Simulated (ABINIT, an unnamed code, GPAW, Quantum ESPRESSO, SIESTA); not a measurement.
One calculation of SrNbO3, 5 ways

```
Nb Sr O
1.0
     4.06969    0.00000    0.00000
     0.00000    4.06969    0.00000
     0.00000    0.00000    4.06969
Nb Sr O
1 1 3
Direct
  0.00000 0.00000 0.00000
  0.50000 0.50000 0.50000
  0.50000 0.00000 0.00000
  0.00000 0.00000 0.50000
  0.00000 0.50000 0.00000
```

The cell comes from a database or a generator and needn't be the stable form of this composition.

Alike in all runs: task single point; functional PBEsol; k mesh 7 × 7 × 7; occupations fermi-dirac, width 0.05 eV; no spin polarisation; no spin-orbit coupling. Pressure is positive in compression and, in plane waves, holds the error of the finite cutoff.

```
                                                                                                           program and potentials  plane-wave cutoff (eV)         notes  pressure (GPa)
                                                                                  ABINIT, PseudoDojo NC SR PBEsol v0.4.1 standard                    1143             -           -7.03
                                                                                  unnamed, all-electron LAPW, scalar-relativistic                       -             -           -6.77
                                                                                                Quantum ESPRESSO, GBRV 1.5 PBEsol                     612             -           -6.78
                                                                                GPAW, PAW data sets generated for this functional                     800             -           -7.62
SIESTA, files PseudoDojo sr-pbesol-0.4.1-standard, DZP (energy shift 0.003 Ry; two zetas on semicore shells; d shell added on Sr)                       -  atomic basis           -3.22
```

The pressure spans -7.62 (GPAW, PAW data sets generated for this functional) to -3.22 GPa (SIESTA, files PseudoDojo sr-pbesol-0.4.1-standard, DZP (energy shift 0.003 Ry; two zetas on semicore shells; d shell added on Sr)), with all-electron results at -6.77. Rows in atomic bases carry the error of their basis and grid, which can be large.

The functional is the same throughout but for its coding, so the spread measures potentials, basis and numerics; runs on potential files found faulty are left out.

Wall-clock times with 5 atoms in the input: PBEsol single point in the unnamed code, 6.1 s on 4 threads. The times give a sense of scale. The hosts were shared with other jobs. The unnamed code was a development build. The version of Quantum ESPRESSO was 7.5.
